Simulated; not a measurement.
**What is wrong with this input? (CoSn2)**

Someone meant to compute CoSn2 with r2SCAN, plane waves and PAW and wrote this input.

```yaml
crystal:
  lattice:
    - [-3.1825, 3.1825, 2.7285]
    - [3.1825, -3.1825, 2.7285]
    - [3.1825, 3.1825, -2.7285]
  atoms:
    - { symbol: Co, position: [0.25, 0.25, 0.0] }
    - { symbol: Co, position: [0.75, 0.75, 0.0] }
    - { symbol: Sn, position: [0.658, 0.158, 0.816] }
    - { symbol: Sn, position: [0.158, 0.342, 0.5] }
    - { symbol: Sn, position: [0.342, 0.842, 0.184] }
    - { symbol: Sn, position: [0.842, 0.658, 0.5] }
basis:
  ecutwfc: 500
kpoints:
  mp_grid: { grid: [8, 8, 8] }
hamiltonian:
  xc: r2scan
scf:
  occupations: { method: gaussian, width: 0.1 }
output:
  forces: true
  stress: true
  eigenvalues: true
magnetization:
  spin_orbit: true
```

Command:

```bash
dft run input.yaml --threads 1 --pin off --max-ram 2560MiB --backend cpu --events-out ev --progress --plain --runs-dir out
```

Output, shortened:

```text
Error: inconsistent input (magnetization.spin_orbit, magnetization.noncollinear): true requires noncollinear: true — spin–orbit coupling acts on 2-spinor wavefunctions; set both flags
```

Task: Why did this happen?

Result: The fault is spin-orbit coupling without non-collinear spin. The coupling acts on two-component spinors. The cure is the spin-orbit key removed, as no coupling was intended (to keep it, non-collinear spin must be switched on).

Fix:

```diff
 crystal:
   atoms:
-    - { symbol: Co, position: [0.25, 0.25, 0.0] }
-    - { symbol: Co, position: [0.75, 0.75, 0.0] }
+    - { symbol: Co, position: [0.25, 0.25, 0.0], spin: 1.22 }
+    - { symbol: Co, position: [0.75, 0.75, 0.0], spin: -1.39 }
 magnetization:
-  spin_orbit: true
+  spin_polarized: true
```

With the mended input the run converges and gives no gap, a largest force of 0.859 eV/Å.

Time of the mended run: 5.2 min on 1 thread of Oxide Virtual Turin-like Processor (Zen 5) (shared host), peak memory 1.1 GiB.